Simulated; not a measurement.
A plane-wave DFT run (scalar-relativistic PAW potentials unless the input names others): input and command.

```yaml
crystal:
  lattice:
    - [-1.394847362, 1.394847362, 1.394847362]
    - [1.394847362, -1.394847362, 1.394847362]
    - [1.394847362, 1.394847362, -1.394847362]
  atoms:
    - { symbol: Cr, position: [0.0, 0.0, 0.0] }
basis:
  ecutwfc: 420
kpoints:
  mp_grid: { grid: [20, 20, 20] }
hamiltonian:
  xc: pbe
scf:
  occupations: { method: gaussian, width: 0.1 }
  max_iter: 75
output:
  forces: true
  eigenvalues: true
  stress: true
total_charge: 4
```

```bash
dft run input.yaml --threads 1 --pin off --max-ram 2560MiB --backend cpu --events-out ev --progress --plain --runs-dir out
```

Abridged log:
```
Pseudopotentials: kind: paw
Pseudopotential: Cr, paw, valence charge 14, recommended cutoff 420 eV (normal)
Functional definition: PBE
Crystal: 1 atom, lattice volume = 10.855 Å³
Basis set: ecut = 420 eV, 201 PW (Γ), exchange–correlation on 36×36×36 points (8 copies of the dense FFT grid, shifted against one another)
Bands: 9, of which v1, the nominal top of the filled ones, is band 5 counted from 1 (4 counted from 0)
Symmetry: 48 space group operations
Space group: Im-3m (ITA 229), of the structure as read, at distance tolerance 2.2e-5 Å
k-points: 256 of 8000
Initial density: superposition of atomic densities (neutral atoms scaled as one to the charged cell's electrons: chi_scale 0, normalization atom), corrected by the library's trained network
Initial wavefunctions: pseudopotential atomic-orbital guess
Functional: x = pbe(κ = 0.804, μ = 0.21951497), c = pbe(β = 0.06672455)
SCF iter   1: F=—  HF=-3473.045776 eV  |F-HF|=—  |Δ(HF+E_count)|=         —  Δρ=8.41e-1  dr2=4.55e1  ethr=1.77e-3  ⟨swp⟩=4.8  Hψ=14030  notcnv=0
SCF iter   2: F=—  HF=-3452.906504 eV  |F-HF|=—  |Δ(HF+E_count)|=    2.01e1  Δρ=2.30e-1  dr2=4.14e0  ethr=1.77e-3  ⟨swp⟩=3.0  Hψ=8964  notcnv=0
SCF iter   3: F=—  HF=-3452.306011 eV  |F-HF|=—  |Δ(HF+E_count)|=   6.00e-1  Δρ=4.25e-2  dr2=4.49e-2  ethr=1.77e-3  ⟨swp⟩=3.9  Hψ=6396  notcnv=0
SCF iter   4: F=—  HF=-3452.496485 eV  |F-HF|=—  |Δ(HF+E_count)|=   1.90e-1  Δρ=1.38e-2  dr2=1.54e-2  ethr=4.49e-4  ⟨swp⟩=3.0  Hψ=5296  notcnv=0  defer=2
SCF iter   5: F=—  HF=-3452.492419 eV  |F-HF|=—  |Δ(HF+E_count)|=   4.07e-3  Δρ=3.13e-3  dr2=5.56e-4  ethr=1.54e-4  ⟨swp⟩=2.2  Hψ=4758  notcnv=0  defer=3
SCF iter   6: F=—  HF=-3452.492204 eV  |F-HF|=—  |Δ(HF+E_count)|=   2.14e-4  Δρ=6.40e-4  dr2=2.35e-5  ethr=5.56e-6  ⟨swp⟩=2.5  Hψ=3715  notcnv=0  defer=3
SCF iter   7: F=—  HF=-3452.492190 eV  |F-HF|=—  |Δ(HF+E_count)|=   1.39e-5  Δρ=6.82e-5  dr2=2.69e-7  ethr=2.35e-7  ⟨swp⟩=2.1  Hψ=3458  notcnv=0  defer=3
SCF iter   8: F=-3452.492190 eV  HF=-3452.492190 eV  |F-HF|=3.67e-10  |Δ(HF+E_count)|=   1.03e-7  Δρ=3.11e-6  dr2=2.11e-10  ethr=1.00e-9  ⟨swp⟩=5.8  Hψ=13303  notcnv=0
SCF 1 converged in 8 iterations: F = -3452.492190 eV  dr2 = 2.11e-10
SCF converged after 8 iterations
Free energy (F): -3452.492190 eV
Harris-Foulkes:  -3452.492190 eV  (|F-HF|=3.67e-10)
Internal energy: -3452.471327 eV  (E = F + TS)
E sigma→0 (E₀):  -3452.481759 eV
Entropy (-TS):   -0.020863 eV (-20.863 meV/atom)
Fermi energy:    16.535062 eV
--- Forces (eV/Å), atoms counted from 1 ---
  atom   1  Cr     0.00000000     0.00000000     0.00000000
--- Stress (GPa, compression-positive) ---
      465.646444       0.000000       0.000000
        0.000000     465.646444       0.000000
        0.000000       0.000000     465.646444
  P = ⅓ Tr σ = 465.6464 GPa (4656.464 kbar)
```

Problem. Find the fault.

Solution. The fault is a net charge on a solid that should be neutral, 4 electrons a cell too few, offset by a uniform background, so that energy and pressure hang on that convention (total_charge: not typed → 4, the first being the value of the sound run). Setting it back cures it. The run converged all the same, with a total energy on another zero, pressure 465.65 GPa (with the neutralising background of the charged cell), largest force 0.000 eV/Å, no gap on the mesh, so convergence alone doesn't show that an input is right. A reference run from the same start on usual settings converged with pressure 18.22 GPa, largest force 0.000 eV/Å, no gap on the mesh.

Time: 2.1 s on 1 thread of Arm Neoverse V2 (shared host), peak memory 0.29 GiB.